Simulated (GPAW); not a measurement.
A run of GPAW 26.7.0 is set up as follows.

Contents of run.py:

```python
from ase import Atoms
from ase.dft.bandgap import bandgap
from ase.io import write
from ase.units import GPa
from gpaw import GPAW, PW, setup_paths

setup_paths.insert(0, '.')

atoms = Atoms(['Te', 'Te', 'Sn', 'Sn', 'Zr', 'Zr'],
              cell=[[4.09707926, 0.0, 0.0],
                    [0.0, 4.09707926, 0.0],
                    [0.0, 0.0, 8.78583658]],
              scaled_positions=[[0.0, 0.5, 0.38058654],
                                [0.5, 0.0, 0.61941346],
                                [0.5, 0.5, 0.0],
                                [0.0, 0.0, 0.0],
                                [0.0, 0.5, 0.73643463],
                                [0.5, 0.0, 0.26356537]],
              pbc=True)

calc = GPAW(mode=PW(600),
            xc='PBEsol',
            kpts={'size': (7, 7, 3), 'gamma': True},
            occupations={'name': 'fermi-dirac', 'width': 0.05},
            nbands=53,
            convergence={'density': 1e-05, 'energy': 1e-05},
            maxiter=150,
            txt='gpaw.txt')
atoms.calc = calc
energy = atoms.get_potential_energy()
forces = atoms.get_forces()
stress = atoms.get_stress()
calc.write('gs.gpw')
write('result.traj', atoms)
print(f'Energy: {energy:.6f} eV')
print('Forces (eV/A):')
print(forces.round(4))
print('Stress (GPa):', (stress / GPa).round(3))
print('Fermi level:', round(calc.get_fermi_level(), 4), 'eV')
print(f'Gap: {bandgap(calc)[0]:.4f} eV, direct: {bandgap(calc, direct=True)[0]:.4f} eV')

path = atoms.cell.bandpath('GXMGZRAZ,XR,MA', npoints=100, eps=1e-4)
bs_calc = calc.fixed_density(kpts=path, symmetry='off', nbands=81,
                             convergence={'bands': 'CBM+6.0', 'eigenstates': 1e-6}, txt='bands.txt')
bs = bs_calc.band_structure()
bs.write('bs.json')
print(f'Gap on the path: {bandgap(bs_calc)[0]:.4f} eV')
```

Potentials or basis: PAW data sets generated in the run's folder for this functional, pw.

The run is started by

```bash
$ gpaw-setup -f PBEsol Sn Te Zr
$ OMP_NUM_THREADS=1 python run.py
```

(1) Estimate the largest force.

(2) Predict the band gap along the path.

(3) What does it give for the pressure?

Results:

(1) 0.060 eV/Å.

(2) none (metal or under the smearing width).

(3) -3.7 GPa.

Caveat: spin-orbit coupling is left out, which moves the levels of the heavy elements.

Run time: the PBEsol band structure behind this (6 atoms in its input) needed 11 min on one thread of Arm Neoverse V1. The host was shared with other jobs, which can slow a run.
